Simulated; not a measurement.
MoF6 on the (100) surface of AlN, space group P6_3mc (No. 186) (top face towards +c; held atoms: 1, 2, 3, 4, 5, 6, 7, 8, 9, 10, 11, 12, 13, 14, 15, 16, 17, 18, 19, 20, 21, 22, 23, 24), one molecule per 61.9 Å². Starting structure (flat, lowest atom F over a bridge N-N site; the molecule's atoms stand last):

```
CELL_PARAMETERS angstrom
6.21883 0.00000 0.00000
0.00000 9.95757 0.00000
0.00000 0.00000 27.96328
ATOMIC_POSITIONS crystal
Al 0.50000 0.99922 0.28609
Al 0.50000 0.49922 0.28609
Al 0.00000 0.99922 0.28609
Al 0.00000 0.49922 0.28609
N 0.50000 0.30828 0.28609
N 0.50000 0.80828 0.28609
N 0.00000 0.30828 0.28609
N 0.00000 0.80828 0.28609
Al 0.75000 0.24922 0.31819
Al 0.75000 0.74922 0.31819
Al 0.25000 0.24922 0.31819
Al 0.25000 0.74922 0.31819
N 0.75000 0.05828 0.31819
N 0.75000 0.55828 0.31819
N 0.25000 0.05828 0.31819
N 0.25000 0.55828 0.31819
Al 0.75000 0.99922 0.38239
Al 0.75000 0.49922 0.38239
Al 0.25000 0.99922 0.38239
Al 0.25000 0.49922 0.38239
N 0.75000 0.30828 0.38239
N 0.75000 0.80828 0.38239
N 0.25000 0.30828 0.38239
N 0.25000 0.80828 0.38239
Al 0.00000 0.24827 0.41277
Al 0.00000 0.74827 0.41277
Al 0.50000 0.24827 0.41277
Al 0.50000 0.74827 0.41277
N 0.00000 0.05810 0.41357
N 0.00000 0.55810 0.41357
N 0.50000 0.05810 0.41357
N 0.50000 0.55810 0.41357
Al 0.00000 0.00219 0.48109
Al 0.00000 0.50219 0.48109
Al 0.50000 0.00219 0.48109
Al 0.50000 0.50219 0.48109
N 0.00000 0.31133 0.47875
N 0.00000 0.81133 0.47875
N 0.50000 0.31133 0.47875
N 0.50000 0.81133 0.47875
Al 0.25000 0.23636 0.50146
Al 0.25000 0.73636 0.50146
Al 0.75000 0.23636 0.50146
Al 0.75000 0.73636 0.50146
N 0.25000 0.05995 0.50912
N 0.25000 0.55995 0.50912
N 0.75000 0.05995 0.50912
N 0.75000 0.55995 0.50912
Mo 0.62500 0.43564 0.63965
F 0.33857 0.48197 0.63965
F 0.91143 0.38931 0.63965
F 0.55082 0.25675 0.63965
F 0.69918 0.61452 0.63965
F 0.62500 0.43564 0.70545
F 0.62500 0.43564 0.57384
```

The calculation used DFT PBE+D3(BJ), scalar-relativistic, plane waves, PAW. Settings: cutoff 420 eV, Γ-centred mesh 3×2×1 on the computed 55-atom cell, Gaussian smearing of 0.05 eV; no spin polarisation. A dipole correction removes the field between periodic images along c.

E_ads is per molecule, from the clean relaxed slab and the free relaxed molecule; negative means bound; no zero-point or thermal terms, forces under 0.04 eV/Å, and the free molecule is spin-polarised where open-shell. Heights count from the highest slab atom.

Task: How strongly does it adsorb?

Result: -2.00 eV.

Task: Does the molecule survive, and how close does it come to the surface?

Result: It stays whole. Its lowest atom lies 1.76 Å over the highest slab atom; shortest contacts F–Al 1.84 Å, F–Al 1.84 Å.

Task: How does the dipole along +c change?

Result: The dipole changes by -0.232 e·Å a cell.

Each end is the local minimum that its start leads to.

Spin polarisation was left out, and a magnetic state may lie lower.

Wall times, where recorded: PBE+D3(BJ) cell relaxation (4 atoms), 12 s on 2 threads; PBE+D3(BJ) single point (3 runs, 7 to 55 atoms), 8.9 to 99 s each on 4 threads; PBE+D3(BJ) relaxation (3 runs, 7 to 55 atoms), 21 s to 45 min each on 4 threads. They ran on various AMD EPYC, Arm Neoverse and Intel Xeon processors. Launch command of the longest: `dft run input.yaml --threads 4 --pin off --max-ram 10240MiB --backend cpu --events-out ev --progress --plain --runs-dir out`. This isn't a like-for-like benchmark. The hosts were shared, so the times are rough. The program was a development build.
